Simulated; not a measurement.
LaBPd3:

```
CELL_PARAMETERS angstrom
4.22900 0.00000 0.00000
0.00000 4.22900 0.00000
0.00000 0.00000 4.22900
ATOMIC_POSITIONS crystal
La 0.00000 0.00000 0.00000
Pd 0.50000 0.50000 0.00000
Pd 0.50000 0.00000 0.50000
Pd 0.00000 0.50000 0.50000
B 0.50000 0.50000 0.50000
```

* Program: an electronic-structure code
* Task: single point
* Functional: PBE
* Potentials or basis: built-in PAW
* Cutoff: 420 eV (not typed: the program's choice for these potentials)
* k mesh: 6 × 6 × 6
* Occupations: fermi-dirac, width 0.05 eV
* Spin: no spin polarisation

On this cell: pressure 21.7 GPa; largest force zero by symmetry; band gap on the k mesh none (metal or under the smearing width).

The same run follows on a disturbed copy (atoms moved at random, drawn with an rms of 0.05 Å):

```
La Pd B
1.0
     4.22900    0.00000    0.00000
     0.00000    4.22900    0.00000
     0.00000    0.00000    4.22900
La Pd B
1 3 1
Direct
  0.99671 0.00310 0.01306
  0.49733 0.49226 0.00813
  0.50301 0.98621 0.50203
  0.99211 0.51445 0.49689
  0.50417 0.50051 0.49501
```

Problem. What changes?

Solution. The energy (extrapolated to zero smearing) moves by +17.4 meV/atom; pressure 22.5 GPa; largest force 1.155 eV/Å; band gap on the k mesh none (metal or under the smearing width).

Forces on the atoms (eV/Å):
```
La   0.143  0.075 -0.454
Pd  -0.078  0.097 -0.784
Pd  -0.179  0.860  0.255
Pd   0.695 -0.271  0.337
B   -0.581 -0.761  0.647
```

Stress tensor (GPa, compression positive):
```
22.55 -0.01  0.06
-0.01 22.63  0.04
 0.06  0.04 22.22
```

Caveats: so large a pressure means that the cell lies far from this level's equilibrium, or that cutoff or potentials fall short (some runs).

Of two timed runs behind this (PBE single point; inputs of 5 atoms), the shorter took 2.2 s of wall time and the longer 9.3 s, on 2 threads of Intel Xeon Platinum 8581C (Emerald Rapids). Launch command: `dft run input.yaml --threads 2 --pin off --max-ram 5120MiB --backend cpu --events-out ev --progress --plain --runs-dir out`. The hosts were shared, and the program was a development build.
